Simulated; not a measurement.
Runs of the program on Sn2Pt. The structure is cubic, space group Fm-3m (No. 225). The conventional cell has a = 6.425 Å, b = 6.425 Å, c = 6.425 Å, α = 90.00°, β = 90.00°, γ = 90.00°. Pt (site symmetry m-3m) is surrounded by 8 Sn at 2.78 Å. Around Sn (site symmetry -43m) lie 4 Pt at 2.78 Å.

| level | potentials or basis | cutoff (eV) | basis error allowed | pressure (GPa) |
| --- | --- | --- | --- | --- |
| PBEsol | all-electron LAPW, non-relativistic | 245 | 0.002 eV/atom | 9.2 |
| r2SCAN | all-electron LAPW, scalar-relativistic | 245 | 0.002 eV/atom | 3.2 |
| PBEsol | all-electron LAPW, scalar-relativistic | 245 | 0.002 eV/atom | 1.7 |
| PBEsol | all-electron PAW datasets made for the crystal | 260 | - | 1.7 |
| LDA | all-electron LAPW, scalar-relativistic | 245 | 0.002 eV/atom | (a) |
| PBEsol | all-electron LAPW, inner shells corrected to Dirac's equation | 245 | 0.002 eV/atom | 1.7 |

Alike in all rows: task band structure; no spin polarisation; cell as given; k mesh 7 × 7 × 7; smearing fermi-dirac 0.05 eV.

Task: Estimate the missing entries.

Result: (a) -0.9.

Caveats: relativity is left out, which matters for the heavier elements (some runs).

The runs don't all hold the same shells in valence.

Wall-clock times with 3 atoms in the input: LDA band structure, 15 s on 2 threads of Arm Neoverse V1; PBEsol band structure (4 runs), 11 to 18 s each on 2 threads of Arm Neoverse V2; r2SCAN band structure, 20 s on 2 threads of Arm Neoverse V1. This isn't a like-for-like benchmark. The hosts were shared, so the times are rough. The program was a development build.
